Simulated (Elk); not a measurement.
# Au (Fm-3m) in Elk: a series of runs

The runs below take Au through equation of state, with PBEsol.

All numbers are computed with Elk 11.2.3 (patched build); they aren't measurements. Logs are shortened: lines on timing, memory, paths and dates and some standing lists are left out, and cuts for length are marked.

**Experimental background.**

From “Exploring toroidal anvil profiles for larger sample volumes above 4 Mbar”, 2024, pmc:11102561, for a bulk crystal of Au: bulk modulus 167 GPa.

The runs below are set against these values where they give the same quantity.

## (1) The crystal as given

Symmetry: Fm-3m, No. 225, cubic system. Conventional cell: a = 4.070 Å, b = 4.070 Å, c = 4.070 Å, α = 90.00°, β = 90.00°, γ = 90.00°. Au (site symmetry m-3m) has 12 Au at 2.88 Å as nearest neighbours.

## (2) Equation of state, PBEsol, 15.84 Å³/atom (volume scaled by 0.94)

The input, elk.in:

```
tasks
  0

xctype
  22

rgkmax
  10.0

gmaxvr
  20.0

lmaxapw
  10

lmaxo
  8

nrmtscf
  1.5

nxlo
  2

lorbcnd
  .true.

nempty
  8

epspot
  1e-06

epsengy
  1e-05

maxscl
  120

stype
  3

swidth
  0.001837466

tforce
  .true.

sppath
  './'

avec
  0.00000000000 3.76708915299 3.76708915299
  3.76708915299 0.00000000000 3.76708915299
  3.76708915299 3.76708915299 0.00000000000

atoms
  1
  'Au.in'
  1
  0.0000000000 0.0000000000 0.0000000000   0.000 0.000 0.000

ngridk
  11 11 11
```

The input, Au.in:

```
 'Au'                                       : spsymb
 'gold'                                     : spname
  -79.0000                                  : spzn
   359048.0562                              : spmass
  0.225018E-06    2.5500    44.0868    700    : rminsp, rmt, rmaxsp, nrmt
  22                                        : nstsp
   1   0   1   2.00000  T                   : nsp, lsp, ksp, occsp, spcore
   2   0   1   2.00000  T
   2   1   1   2.00000  T
   2   1   2   4.00000  T
   3   0   1   2.00000  T
   3   1   1   2.00000  T
   3   1   2   4.00000  T
   3   2   2   4.00000  T
   3   2   3   6.00000  T
   4   0   1   2.00000  T
   4   1   1   2.00000  T
   4   1   2   4.00000  T
   4   2   2   4.00000  T
   4   2   3   6.00000  T
   4   3   3   6.00000  F
   4   3   4   8.00000  F
   5   0   1   2.00000  T
   5   1   1   2.00000  F
   5   1   2   4.00000  F
   5   2   2   4.00000  F
   5   2   3   6.00000  F
   6   0   1   1.00000  F
   1                                        : apword
    0.1500   0  F                           : apwe0, apwdm, apwve
   0                                        : nlx
   7                                        : nlorb
   0   2                                    : lorbl, lorbord
    0.1500   0  F                           : lorbe0, lorbdm, lorbve
    0.1500   1  F
   1   2                                    : lorbl, lorbord
    0.1500   0  F                           : lorbe0, lorbdm, lorbve
    0.1500   1  F
   2   2                                    : lorbl, lorbord
    0.1500   0  F                           : lorbe0, lorbdm, lorbve
    0.1500   1  F
   3   2                                    : lorbl, lorbord
    0.1500   0  F                           : lorbe0, lorbdm, lorbve
    0.1500   1  F
   3   2                                    : lorbl, lorbord
    0.1500   0  F                           : lorbe0, lorbdm, lorbve
   -2.9275   0  T
   1   2                                    : lorbl, lorbord
    0.1500   0  F                           : lorbe0, lorbdm, lorbve
   -2.0422   0  T
   2   2                                    : lorbl, lorbord
    0.1500   0  F                           : lorbe0, lorbdm, lorbve
   -0.2406   0  T
```

Potentials or basis: APW+lo converged.

On the command line:

```
> OMP_NUM_THREADS=2 elk
```

INFO.OUT:

```text
┌─────────────────────────┐
│ Elk code version 11.2.3 │
└─────────────────────────┘

All units are atomic (Hartree, Bohr, etc.)

┌─────────────────────────────────────────────────┐
│ Ground-state run starting from atomic densities │
└─────────────────────────────────────────────────┘

Lattice vectors :
   0.000000000       3.767089153       3.767089153
   3.767089153       0.000000000       3.767089153
   3.767089153       3.767089153       0.000000000

Reciprocal lattice vectors :
 -0.8339576065      0.8339576065      0.8339576065
  0.8339576065     -0.8339576065      0.8339576065
  0.8339576065      0.8339576065     -0.8339576065

Unit cell volume      :    106.9172281
Brillouin zone volume :    2.320020990

Muffin-tin inner radius fraction :   0.1000000000E-01

Nuclei treated as point charges

Species : 1 (Au)
 parameters loaded from : Au.in
 name : gold
 nuclear charge    :   -79.00000000
 electronic charge :    79.00000000
 atomic mass :    359048.0562
 muffin-tin radius :    2.550000000
 number of radial points in muffin-tin :   1049
 inner part over the whole radius :   0.9981997354E-02
 number on inner part of muffin-tin    :    759
 approximate nuclear radius :   0.1033733540E-03
 number of mesh points to nuclear radius :    412
 atomic positions (lattice), magnetic fields (Cartesian) :
  1 :   0.00000000  0.00000000  0.00000000    0.00000000  0.00000000  0.00000000

Total number of atoms per unit cell :    1
Total muffin-tin volume :    69.45590118
 ratio of muffin-tin to unit cell volume :   0.6496230999

Spin treatment :
 spin-unpolarised

Number of Bravais lattice symmetries :   48
Number of crystal symmetries         :   48
Crystal has inversion symmetry
Real symmetric eigensolver will be used

k-point grid :     11    11    11
k-point offset :    0.000000000       0.000000000       0.000000000
k-point set is reduced with full crystal symmetry group
Total number of k-points :       56

Muffin-tin radius times maximum |G+k| :    10.00000000
 using average radius
Maximum |G+k| for APW functions       :    3.921568627
Maximum (1/2)|G+k|²                   :    7.689350250
Maximum |G| for potential and density :    20.00000000
Constant for pseudocharge density :   13
 order of it for each species :   20
 order of it for pair densities of each species (exact exchange by exxq0 0: 22) :   19
Radial integration step length :    1

G-vector grid sizes :     35    35    35
Number of G-vectors :    14331

Maximum angular momentum used for
 APW functions            :   10
 outer part of muffin-tin :    8
 inner part of muffin-tin :    2

Total nuclear charge    :   -79.00000000
Total core charge       :    48.00000000
Total valence charge    :    31.00000000
Total excess charge     :    0.000000000
Total electronic charge :    79.00000000

Effective Wigner radius, rₛ :   0.6861893871

Number of empty states         :      8
Total number of valence states :     24
Total number of core states    :     48

Conduction state local-orbitals added automatically
Third-order local-orbitals added for an l without core states : F
Total number of local-orbitals :    132

Exchange-correlation functional :     22     0     0
 PBEsol, Phys. Rev. Lett. 100, 136406 (2008)
 gradient requirement :    1
 generalised gradient approximation (GGA)

Smearing type :    3
[... 16 lines left out ...]

Energies :
 Fermi                       :     0.20142960318166
 sum of occupied eigenvalues :     -11717.381512377
 electron kinetic            :      21872.769401936
 core electron kinetic       :      20994.373110910
 Coulomb                     :     -40555.909222958
 Coulomb potential           :     -33114.680320697
 nuclear-nuclear             :     -1898.9545403931
 electron-nuclear            :     -44244.023404621
 Madelung                    :     -23998.569062609
 xc potential                :     -475.47059361606
 exchange                    :     -354.46352439312
 correlation                 :     -5.4541435500250
 electron entropic           :    -0.10711575572414E-03
 total energy                :     -19043.057596081

Density of states at Fermi energy :    10.21102828
 (states/Hartree/unit cell)

Estimated indirect band gap :   0.2512028312E-02
 from k-point 12 to k-point 27
Estimated direct band gap   :   0.4862544579E-01
 at k-point 27

Charges :
 core                        :    48.00000000
 valence                     :    31.00000000
 interstitial                :    1.418334532
 muffin-tins (core leakage)
  species : 1 (Au)
   atom 1                    :    77.58166547     (  0.4160047344E-03)
 total in muffin-tins        :    77.58166547
 total calculated charge     :    79.00005725
 total charge                :    79.00000000
 error                       :   0.5725272568E-04

┌─────────────────┐
│ Loop number : 2 │
└─────────────────┘

Energies :
 Fermi                       :     0.20315894352911
 sum of occupied eigenvalues :     -11717.365923343
 electron kinetic            :      21872.698011134
 core electron kinetic       :      20994.260709288
 Coulomb                     :     -40556.091968570
 Coulomb potential           :     -33114.542719710
 nuclear-nuclear             :     -1898.9545403931
 electron-nuclear            :     -44244.529661469
 Madelung                    :     -23998.820608715
 xc potential                :     -475.52121476681
 exchange                    :     -354.47213266446
 correlation                 :     -5.4541903525521
 electron entropic           :    -0.10740510744299E-03
 total energy                :     -19043.320387858

Density of states at Fermi energy :    10.26309166
 (states/Hartree/unit cell)

Estimated indirect band gap :   0.2424675640E-02
 from k-point 12 to k-point 27
Estimated direct band gap   :   0.4892662825E-01
 at k-point 27

Charges :
 core                        :    48.00000000
 valence                     :    31.00000000
 interstitial                :    1.415517740
 muffin-tins (core leakage)
  species : 1 (Au)
   atom 1                    :    77.58448226     (  0.4152004640E-03)
 total in muffin-tins        :    77.58448226
 total calculated charge     :    79.00005760
 total charge                :    79.00000000
 error                       :   0.5759740344E-04

RMS change in Kohn-Sham potential (target) :   0.1503891117     (  0.1000000000E-05)
Absolute change in total energy (target)   :   0.2627917774     (  0.1000000000E-04)

[... 15 loops left out; their totals and residuals stand in TOTENERGY.OUT and RMSDVS.OUT ...]

┌──────────────────┐
│ Loop number : 18 │
└──────────────────┘

Energies :
 Fermi                       :     0.44048097456880
 sum of occupied eigenvalues :     -11702.869595325
 electron kinetic            :      21879.798390183
 core electron kinetic       :      20995.347594028
 Coulomb                     :     -40562.199232660
 Coulomb potential           :     -33108.095639849
 nuclear-nuclear             :     -1898.9545403931
 electron-nuclear            :     -44263.179848965
 Madelung                    :     -24008.151412735
 xc potential                :     -474.57234565901
 exchange                    :     -354.80071601086
 correlation                 :     -5.4557820357979
 electron entropic           :    -0.90948577860776E-04
 total energy                :     -19042.657431472

Density of states at Fermi energy :    8.329245806
 (states/Hartree/unit cell)

Estimated indirect band gap :   0.4501790839E-02
 from k-point 27 to k-point 12
Estimated direct band gap   :   0.6676177845E-01
 at k-point 35

Charges :
 core                        :    48.00000000
 valence                     :    31.00000000
 interstitial                :    1.284174970
 muffin-tins (core leakage)
  species : 1 (Au)
   atom 1                    :    77.71582503     (  0.3824368676E-03)
 total in muffin-tins        :    77.71582503
 total calculated charge     :    79.00006370
 total charge                :    79.00000000
 error                       :   0.6369534476E-04

RMS change in Kohn-Sham potential (target) :   0.9350395568E-08 (  0.1000000000E-05)
Absolute change in total energy (target)   :   0.3347660822E-05 (  0.1000000000E-04)

Convergence targets achieved

┌──────────────────┐
│ Loop number : 19 │
└──────────────────┘

Energies :
 Fermi                       :     0.44048097533199
 sum of occupied eigenvalues :     -11702.869595233
 electron kinetic            :      21879.798390147
 core electron kinetic       :      20995.347594038
 Coulomb                     :     -40562.199232679
 Coulomb potential           :     -33108.095639868
 nuclear-nuclear             :     -1898.9545403931
 electron-nuclear            :     -44263.179848980
 Madelung                    :     -24008.151412745
 xc potential                :     -474.57234551100
 exchange                    :     -354.80071601101
 correlation                 :     -5.4557820358389
 electron entropic           :    -0.90948578364902E-04
 total energy                :     -19042.657431527

Density of states at Fermi energy :    8.329245866
 (states/Hartree/unit cell)

Estimated indirect band gap :   0.4501790790E-02
 from k-point 27 to k-point 12
Estimated direct band gap   :   0.6676177838E-01
 at k-point 35

Charges :
 core                        :    48.00000000
 valence                     :    31.00000000
 interstitial                :    1.284174971
 muffin-tins (core leakage)
  species : 1 (Au)
   atom 1                    :    77.71582503     (  0.3824368690E-03)
 total in muffin-tins        :    77.71582503
 total calculated charge     :    79.00006370
 total charge                :    79.00000000
 error                       :   0.6369534310E-04

┌──────────────────────────────┐
│ Self-consistent loop stopped │
└──────────────────────────────┘

Warning : core states of species 1 leak from the muffin-tin :   0.3824368690E-03

Wrote STATE.OUT

Warning : forces can be off the total's slope at a low rgkmax or by a GGA

Forces :
 species :    1 (Au)
  atom :    1
   Hellmann-Feynman          :     0.00000000    0.00000000    0.00000000
   IBS                       :    -0.00000000   -0.00000000   -0.00000000
   total force               :     0.00000000    0.00000000    0.00000000
   total magnitude           :     0.00000000
```

It took 21 s on 2 threads of Arm Neoverse V2, shared host; peak memory 0.09 GiB.

What came out:

* Free energy: -518177.1065 eV
* Band gap on the k mesh: none (metal or under the smearing width)
* Density of states at the Fermi level: 0.31 states/eV per cell

Caveat: some core charge leaks from the spheres.

## (3) Equation of state, PBEsol, 16.18 Å³/atom (volume scaled by 0.96)

Edit elk.in of step 2 so:

```diff
@@ -52,5 +52,5 @@
 avec
-  0.00000000000 3.76708915299 3.76708915299
-  3.76708915299 0.00000000000 3.76708915299
-  3.76708915299 3.76708915299 0.00000000000
+  0.00000000000 3.79361882397 3.79361882397
+  3.79361882397 0.00000000000 3.79361882397
+  3.79361882397 3.79361882397 0.00000000000
```

Au.in is that of step 2.

Potentials or basis: APW+lo converged.

On the command line:

```
> OMP_NUM_THREADS=2 elk
```

Wall time 20 s (2 threads of Arm Neoverse V2, shared host); peak memory 0.09 GiB.

Results (log left out):

```yaml
Free_energy: -518177.1330 eV
Band_gap_on_the_k_mesh: none (metal or under the smearing width)
Density_of_states_at_the_Fermi_level: 0.25 states/eV per cell
```

Caveat: some core charge leaks from the spheres.

## (4) Equation of state, PBEsol, 16.52 Å³/atom (volume scaled by 0.98)

Edit elk.in of step 3 so:

```diff
@@ -52,5 +52,5 @@
 avec
-  0.00000000000 3.79361882397 3.79361882397
-  3.79361882397 0.00000000000 3.79361882397
-  3.79361882397 3.79361882397 0.00000000000
+  0.00000000000 3.81978253929 3.81978253929
+  3.81978253929 0.00000000000 3.81978253929
+  3.81978253929 3.81978253929 0.00000000000
```

Au.in is that of step 3.

On the command line:

```
> OMP_NUM_THREADS=2 elk
```

Run time: 20 s. Hardware: 2 threads of Arm Neoverse V2, shared host; peak memory 0.09 GiB.

The run converged. Its results:

| Property | Result |
| --- | --- |
| Free energy | -518177.1493 eV |
| Band gap on the k mesh | none (metal or under the smearing width) |
| Density of states at the Fermi level | 0.20 states/eV per cell |

Caveat: some core charge leaks from the spheres.

## (5) Equation of state, PBEsol, 16.85 Å³/atom

Edit elk.in of step 4 so:

```diff
@@ -52,5 +52,5 @@
 avec
-  0.00000000000 3.81978253929 3.81978253929
-  3.81978253929 0.00000000000 3.81978253929
-  3.81978253929 3.81978253929 0.00000000000
+  0.00000000000 3.84559266361 3.84559266361
+  3.84559266361 0.00000000000 3.84559266361
+  3.84559266361 3.84559266361 0.00000000000
```

Au.in is that of step 4.

On the command line:

```
> OMP_NUM_THREADS=2 elk
```

Run time: 20 s. Hardware: 2 threads of Arm Neoverse V2, shared host; peak memory 0.09 GiB.

It converged, with:

| Property | Result |
| --- | --- |
| Free energy | -518177.1569 eV |
| Band gap on the k mesh | none (metal or under the smearing width) |
| Density of states at the Fermi level | 0.16 states/eV per cell |

Caveat: some core charge leaks from the spheres.

## (6) Equation of state, PBEsol, 17.19 Å³/atom (volume scaled by 1.02)

Edit elk.in of step 5 so:

```diff
@@ -52,5 +52,5 @@
 avec
-  0.00000000000 3.84559266361 3.84559266361
-  3.84559266361 0.00000000000 3.84559266361
-  3.84559266361 3.84559266361 0.00000000000
+  0.00000000000 3.87106090700 3.87106090700
+  3.87106090700 0.00000000000 3.87106090700
+  3.87106090700 3.87106090700 0.00000000000
```

Au.in is that of step 5.

Potentials or basis: APW+lo converged.

On the command line:

```
> OMP_NUM_THREADS=2 elk
```

Run time: 21 s. Hardware: 2 threads of Arm Neoverse V2, shared host; peak memory 0.09 GiB.

It converged, with:

* Free energy: -518177.1566 eV
* Band gap on the k mesh: none (metal or under the smearing width)
* Density of states at the Fermi level: 0.13 states/eV per cell

Caveat: some core charge leaks from the spheres.

## (7) Equation of state, PBEsol, 17.53 Å³/atom (volume scaled by 1.04)

Edit elk.in of step 6 so:

```diff
@@ -52,5 +52,5 @@
 avec
-  0.00000000000 3.87106090700 3.87106090700
-  3.87106090700 0.00000000000 3.87106090700
-  3.87106090700 3.87106090700 0.00000000000
+  0.00000000000 3.89619837045 3.89619837045
+  3.89619837045 0.00000000000 3.89619837045
+  3.89619837045 3.89619837045 0.00000000000
```

Au.in is that of step 6.

On the command line:

```
> OMP_NUM_THREADS=2 elk
```

It took 21 s on 2 threads of Arm Neoverse V2, shared host; peak memory 0.1 GiB.

The run converged. Its results:

```
Free energy                          : -518177.1496 eV
Band gap on the k mesh               : none (metal or under the smearing width)
Density of states at the Fermi level : 0.10 states/eV per cell
```

Caveat: some core charge leaks from the spheres.

## (8) Equation of state, PBEsol, 17.87 Å³/atom (volume scaled by 1.06)

Edit elk.in of step 7 so:

```diff
@@ -52,5 +52,5 @@
 avec
-  0.00000000000 3.89619837045 3.89619837045
-  3.89619837045 0.00000000000 3.89619837045
-  3.89619837045 3.89619837045 0.00000000000
+  0.00000000000 3.92101558958 3.92101558958
+  3.92101558958 0.00000000000 3.92101558958
+  3.92101558958 3.92101558958 0.00000000000
```

Au.in is that of step 7.

On the command line:

```
> OMP_NUM_THREADS=2 elk
```

It took 20 s on 2 threads of Arm Neoverse V2, shared host; peak memory 0.1 GiB.

Results (log left out):

```
Free energy                          : -518177.1365 eV
Band gap on the k mesh               : none (metal or under the smearing width)
Density of states at the Fermi level : 0.08 states/eV per cell
```

Caveat: some core charge leaks from the spheres.

## (9) Equation of state, PBEsol

Potentials or basis: APW+lo converged.

This step only gathers the single runs of the series.

What came out:

```yaml
Equilibrium_volume: 17.01 Å³/atom
Bulk_modulus: 176 GPa
Pressure_derivative_of_the_bulk_modulus: 5.4
```

Energy against volume, from the lowest point:
```
volume (Å³/atom)  energy (meV/atom)
          15.843              50.39
          16.181              23.94
          16.518               7.59
          16.855               0.00
          17.192               0.26
          17.529               7.32
          17.866              20.44
```

Spin-orbit coupling is left out, which matters for the levels of Au.

## (10) How close it comes

Step 9. Against the measured bulk modulus of Au, 167 GPa (quoted in “Exploring toroidal anvil profiles for larger sample volumes above 4 Mbar”, 2024, pmc:11102561), the calculated 176 GPa is off by +5.2 %. The fit is for a static lattice scaled at fixed shape and fixed fractional positions.
